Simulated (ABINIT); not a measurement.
Set up this calculation in ABINIT 10.8.3 (patched build), as the native input.

| Quantity | Value |
| --- | --- |
| Task | band structure |
| Functional | HCTH407 |
| Potentials or basis | JTH PAW PBE v2.0 |
| Cutoff | 626 eV |
| k mesh | 7 × 7 × 5 |
| Occupations | fermi-dirac, width 0.05 eV |
| Spin | no spin polarisation |
| Fine-grid cutoff | 1224.51 eV |
| Exchange and correlation inside the PAW spheres | full angular mesh (pawxcdev 0, this build's default; the released program takes 1) |

TePd:

```
Te Pd
1.0
     4.15210    0.00000    0.00000
    -2.07605    3.59582    0.00000
     0.00000    0.00000    5.67190
Te Pd
2 2
Direct
  0.66667 0.33333 0.75000
  0.33333 0.66667 0.25000
  0.00000 0.00000 0.50000
  0.00000 0.00000 0.00000
```

One way to write it, as run:

run.abi

```
# Datasets: ground state, then fixed potential
ndtset 2

# Pseudopotentials
pp_dirpath "./"
pseudos "Te.GGA_PBE-JTH.xml, Pd.GGA_PBE-JTH.xml"

# Structure
acell 7.8463318421 7.8463318421 10.7183376063
rprim
     1.0000000000     0.0000000000     0.0000000000
    -0.5000000000     0.8660254038     0.0000000000
     0.0000000000     0.0000000000     1.0000000000
ntypat 2
znucl 52 46
natom 4
typat 1 1 2 2
xred
     0.6666666667     0.3333333333     0.7500000000
     0.3333333333     0.6666666667     0.2500000000
     0.0000000000     0.0000000000     0.5000000000
     0.0000000000     0.0000000000     0.0000000000

# Plane-wave basis
ecut 23.0
pawecutdg 45.0

# Exchange and correlation
ixc 27

# Bands and occupations
occopt 3
tsmear 0.05 eV

# SCF cycle
nstep 100

# Output
iomode 3
prtwf 0
prteig 0
prtebands 0
prtden1 1

# Dataset 1
kptopt1 1
ngkpt1 7 7 5
nshiftk1 1
shiftk1 0.0 0.0 0.0
nband1 29
tolvrs1 1.0e-9

# Dataset 2: bands along G-M-K-G-A-L-H-A
iscf2 -2
getden2 1
nband2 33
nbdbuf2 2
tolwfr2 1.0e-12
kptopt2 -7
ndivsm2 6
prteig2 1
kptbounds2
     0.0000000000     0.0000000000     0.0000000000
     0.5000000000     0.0000000000     0.0000000000
     0.3333333333     0.3333333333     0.0000000000
     0.0000000000     0.0000000000     0.0000000000
     0.0000000000     0.0000000000     0.5000000000
     0.5000000000     0.0000000000     0.5000000000
     0.3333333333     0.3333333333     0.5000000000
     0.0000000000     0.0000000000     0.5000000000
```

Potentials or basis: JTH PAW PBE v2.0.

Command:

```bash
$ abinit run.abi > log 2>&1
```

It gave:

```
Pressure                                              : 6.6 GPa
Band gap on the k mesh                                : none (metal or under the smearing width)
Valence electrons inside the program's atomic spheres : Te 3.14; Pd 17.01
```

Caveat: the PAW data sets were made with another functional, which shifts forces and pressure a little; spin-orbit coupling is left out, which moves the levels of the heavy elements.

Wall time 4.8 min on 1 thread of Intel(R) Xeon(R) 6975P-C (Granite Rapids) (shared host), peak memory 0.2 GiB.
